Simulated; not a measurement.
ZnCdSe2:

```xyz
4
Lattice="4.1505 0.0000 0.0000 0.0000 4.1505 0.0000 0.0000 0.0000 5.9620" Properties=species:S:1:pos:R:3 pbc="T T T"
Cd    0.0000    0.0000    0.0000
Se    2.0752    0.0000    1.6331
Se    0.0000    2.0752    4.3289
Zn    2.0752    2.0752    2.9810
```

The cell comes from a database or a generator and needn't be the stable form of this composition.

Base run:

```yaml
Program: an electronic-structure code
Functional: LDA
Potentials_or_basis: all-electron LAPW, scalar-relativistic
Cutoff: 280 eV (chosen from the basis error)
Basis_error_allowed: 0.002 eV/atom
k_mesh: 7 × 7 × 5
Occupations: fermi-dirac, width 0.05 eV
Spin: no spin polarisation
```

Its results: band gap on the k mesh 0.52 eV, direct; pressure -3.3 GPa; largest force 0.065 eV/Å.

Q: The run is repeated on the same cell with these changes: functional from LDA to r2SCAN. What comes out?

A: Band gap on the k mesh 1.31 eV, direct; pressure -0.1 GPa; largest force 0.013 eV/Å.

r2SCAN gives the wider gap, since meta-GGAs in the generalised Kohn-Sham scheme recover part of the derivative discontinuity.

Wall times with 4 atoms in the input: LDA band structure, 54 s; r2SCAN band structure, 55 s. They ran on 2 threads of Intel Xeon at 2.7 GHz. Each time covers all that its run computed. The hosts were shared with other jobs. The program was a development build.
